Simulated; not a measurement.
## GaN: work and stress of cleavage

The calculation used an electronic-structure code, DFT PBE, scalar-relativistic, plane waves, PAW. Cutoff 420 eV, Γ-centred 8×8×3 k-points, Gaussian smearing of 0.05 eV. No spin polarisation. Energies are free energies at this smearing, counted from the undisturbed cell; pressure is positive in compression.

The undisturbed cell (relaxed at this level; this zinc-blende form isn't the usual structure):

```
CELL_PARAMETERS angstrom
-2.27424 -2.27424 0.00000
2.27424 -2.27424 0.00000
0.00000 0.00000 9.09695
ATOMIC_POSITIONS crystal
Ga 0.50000 0.50000 0.18750
Ga 0.00000 0.00000 0.43750
Ga 0.50000 0.50000 0.68750
Ga 0.00000 0.00000 0.93750
N 0.50000 0.00000 0.31250
N 0.00000 0.50000 0.56250
N 0.50000 0.00000 0.81250
N 0.00000 0.50000 0.06250
```

The cut lies on the cell's a–b face, a (0 -1 0) plane (indices in the standard cell, whose axes needn't be the Cartesian ones shown) of area 10.34 Å², between layers 1.14 Å apart. Vector c is lengthened by d along the normal with the atoms' Cartesian places fixed: one unrelaxed cut a cell. The traction is positive where the two halves pull on each other.

| d (Å) | energy (J/m²) | traction (GPa) |
| --- | --- | --- |
| -0.30 | 0.90 | -61.1 |
| -0.15 | 0.22 | -29.5 |
| 0.00 | 0.00 | 0.0 |
| 0.25 | 0.51 | 38.0 |
| 0.50 | 1.75 | 58.3 |
| 0.75 | 3.29 | 62.4 |
| 1.00 | 4.75 | 53.0 |
| 1.50 | 6.74 | 26.8 |
| 2.00 | 7.65 | 12.2 |
| 3.00 | 8.22 | 2.1 |
| 4.50 | 8.36 | 0.4 |
| 6.00 | 8.40 | 0.2 |

Question: What are the work of separation and the cleavage stress, and do they fit the universal binding curve?

Answer: The energy levels off near W ≈ 8.40 J/m² (the traction is down to 0.2 GPa), the energy of the two unrelaxed faces, 4.20 J/m² each on average. The largest sampled traction is 62.4 GPa at d = 0.75 Å, and a parabola through it and its two neighbours peaks at σ_max ≈ 62.6 GPa, d ≈ 0.70 Å. The curve E = W[1 − (1 + d/ℓ)exp(−d/ℓ)] peaks in traction at d = ℓ with σ_max = W/(eℓ); with 1 J/m² per Å = 10 GPa this W and σ_max give ℓ = 0.49 Å. A parabola through that curve at the same three d peaks at 0.33 Å, against 0.70 Å here, so the traction peaks further out than on that curve. The cut parts unlike faces (Ga and N); in an ionic crystal that makes them polar, and the energy then depends on the thickness of the slab. The opened faces are metallic here, and spin polarisation, left out, could lower W. Real crystals break at far lower stress, because cracks concentrate it, and on the plane of lowest W, which needn't be this one.

The cut is rigid; relaxing the faces lowers these energies and usually the stresses.

The gap closes along the scan, which can put kinks into the curve.

Cost: 12 runs of about 4.7 core-minutes in all, on Arm Neoverse V2 (shared hosts).